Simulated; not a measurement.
**Conduction electrons in Pb (Fm-3m)**

```
CELL_PARAMETERS angstrom
0.00000 2.50210 2.50210
2.50210 0.00000 2.50210
2.50210 2.50210 0.00000
ATOMIC_POSITIONS crystal
Pb 0.00000 0.00000 0.00000
```

Unless marked otherwise, the numbers come from r²SCAN, all-electron LAPW, scalar-relativistic. k mesh 12×12×12, fine mesh 20×20×20, Fermi-Dirac smearing of 0.050 eV, basis error target 1 meV/atom. The cell was relaxed by PAW under this functional.

Levels and slopes are solved on a 20×20×20 mesh, and each state is taken as quadratic over its cell.

(1) What is the density of states at the Fermi level, and which bare Sommerfeld coefficient follows?

(2) What Drude plasma energy and σ/τ do the band velocities give?

(3) Which bands cross the Fermi level, and what do they carry?

(4) Map the plane k₃ = 1/2 of the mesh: how many bands lie under the Fermi level at each point, counted from the least on the plane?

(5) On PAW files the program sums the optical response inside the mesh cells, interband lines and its own Drude term. Where does ε₁ rise through zero (a sharp plasmon if ε₂ is small there), and how much light is reflected?

(6) What does PAW give for the same cell?

Answers

(1) N(E_F) = 0.492 states/eV/atom (both spins), so γ = (π²/3) k_B² N(E_F) = 1.16 mJ/(mol-atom K²) without electron-phonon or spin-fluctuation enhancement.

(2) (ħω_p,α)² = (e²/ε₀VN_k) Σ_nkσ (∂E/∂k_α)² δ(E − E_F) gives ħω_p = (9.44, 9.44, 9.44) eV along x, y, z, and σ/τ = ε₀ω_p² = 18.2×10²⁰ Ω⁻¹m⁻¹s⁻¹ along x. Weighted by the density of states, the mean Fermi speed is 1.45×10⁶ m/s; the surface has an area of 18.6 Å⁻² for each spin direction.

(3) 

| band | filled part | N (states/eV/cell) | speed (10⁶ m/s) | 5th to 95th percentile | area (Å⁻²) | filling |
| --- | --- | --- | --- | --- | --- | --- |
| 1 | 0.81 | 0.159 | 1.68 | 1.31 to 1.99 | 6.94 | partly filled |
| 2 | 0.19 | 0.334 | 1.34 | 1.04 to 1.74 | 11.6 | partly filled |

(4) k₁ runs to the right and k₂ upwards, each from −½ to ½ with 0 in the middle (the axes needn't be at right angles):
```
00000000000000000000
00000110000000000000
00001110000000000000
00011111100000000000
00111111100000000000
00111111000000000000
00001110000000000000
00001100000000000000
00000000000000000000
00000000000000000000
00000000000000000000
00000000000000011000
00000000000000111000
00000000000001111110
00000000000011111110
00000000000011111100
00000000000000111000
00000000000000110000
00000000000000000000
00000000000000000000
```

(5) 

| Item | Value |
| --- | --- |
| Fine mesh | 20, 20, 20 |
| Window top | 20 eV |
| Line width | 0.1 eV |
| Drude damping | 0.03 eV |
| ε₁ rises through zero at x | 12.48 eV |
| ε₂ there x | 0.42 |
| Plasma energy (x, y, z) | 9.388, 9.388, 9.388 eV |
| Reflectivity at 1 eV, x-polarised | 0.9681 |
| Reflectivity at 2 eV, x-polarised | 0.6757 |
| Reflectivity at 3 eV, x-polarised | 0.7837 |

The plasma energy here is the program's own sum at the run's smearing; it differs from the value above by up to 1 %, through mesh and smearing.

(6) N(E_F) = 0.492 states/eV/atom and ħω_p,x = 9.44 eV.

Keep in mind: no spin-orbit coupling on heavy atoms; these sums move with the mesh, by several per cent and more for small sheets; frozen-core PAW files fitted under PBE, their cores solved anew for the functional of the run.

Timing: of two timed runs behind this (r2SCAN band structure), the shorter took 43 s of wall time and the longer 73 s, on one thread of Intel Xeon 6975P-C (Granite Rapids). Launch command: `dft run input.yaml --threads 1 --pin off --max-ram 3072MiB --backend cpu --events-out ev --progress --plain --runs-dir out`. The hosts were shared with other jobs. The program was a development build.
